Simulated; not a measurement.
## TlCl: energy along a strain

TlCl, Pm-3m, a = 3.918 Å. The program: PBE+D3(BJ), PAW, 420 eV, Γ-centred 8×8×8 mesh on 2 atoms, Gaussian smearing 0.05 eV; no spin polarisation. Cell vectors (Å): 3.918 0.000 0.000; 0.000 3.918 0.000; 0.000 0.000 3.918. The cell is strained by x per cent times the pattern (0 0 0 1 0 0) in the order xx yy zz yz xz xy (engineering shears), with fractional coordinates held. y is the free energy over the start, V0 = 30.065 Å³/atom. Symmetry makes y even in x. Points with a strain past 8.5 % were computed too (4) and aren't used here.

| x (%) | y (meV/atom) |
| --- | --- |
| -7.50 | 4.15 |
| 0.00 | 0.00 |
| 1.87 | 0.24 |
| 3.75 | 0.97 |
| 5.62 | ? |

Task: Fit y = c2 x² + c4 x⁴ to the other rows, get the stiffness along the pattern, and predict the missing energy.

Result: Least squares on the rows shown. y = 0.06746 x² + 0.0001123 x⁴. The clamped-ion stiffness p·C·p = 2 × 0.6746 eV × 160.2 / 30.065 Å³ = 7.2 GPa, which is C44 in these axes. At x = 5.62 the fit asked for gives 2.24 meV/atom. The run gave 2.25 meV/atom, so the fit is 0.01 meV/atom too low, a small miss on the scale of the series.

An atom lies near a switch of its D3 coefficient C6 between reference coordination numbers, so the dispersion energy changes steeply there and can make or shift the minimum. Spin–orbit coupling is left out, which can shift energies with elements as heavy as these.

Cost: 9 runs of about 0.81 core-minutes in all, on Arm Neoverse V1 (shared hosts).